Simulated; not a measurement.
SnClF: one atom moved along a line

Computed with DFT PBEsol, scalar-relativistic, plane waves, PAW. The runs took a 420 eV cutoff, a Γ-centred 8×8×4 mesh and Gaussian smearing (0.05 eV). No spin polarisation. Energies are free energies at this smearing, counted from the undisturbed cell; pressure is positive in compression.

The undisturbed cell (relaxed at this level; it needn't be the usual structure):

```xyz
6
Lattice="3.9713 0.0000 0.0000 0.0000 3.9713 0.0000 0.0000 0.0000 7.2420" Properties=species:S:1:pos:R:3 pbc="T T T"
Sn    0.0000    1.9856    5.7642
Sn    1.9856    0.0000    1.4778
Cl    1.9856    0.0000    4.7163
Cl    0.0000    1.9856    2.5257
F     1.9856    1.9856    0.0000
F     0.0000    0.0000    0.0000
```

Atom 1 (Sn) is moved by x along the Cartesian unit vector (-0.802, 0.000, 0.597); the cell and all other atoms stay fixed.

| x (Å) | ΔE (meV/cell) | force along x on the moved atoms (eV/Å) | pressure (GPa) | gap on the mesh (eV) |
| --- | --- | --- | --- | --- |
| -0.3000 | 77.9 | 0.56 | -0.4 | 2.39 |
| -0.1000 | 8.4 | 0.17 | -0.3 | 2.34 |
| 0.0000 | 0.0 | 0.00 | 0.0 | 2.30 |
| 0.2000 | 45.4 | -0.52 | 1.2 | 2.20 |
| 0.3000 | 120.5 | -1.03 | 2.1 | 2.12 |

Cost: 5 runs of about 4.6 core-minutes in all, on Intel Xeon Processor @ 2.50GHz (Skylake/Cascade Lake) (shared hosts).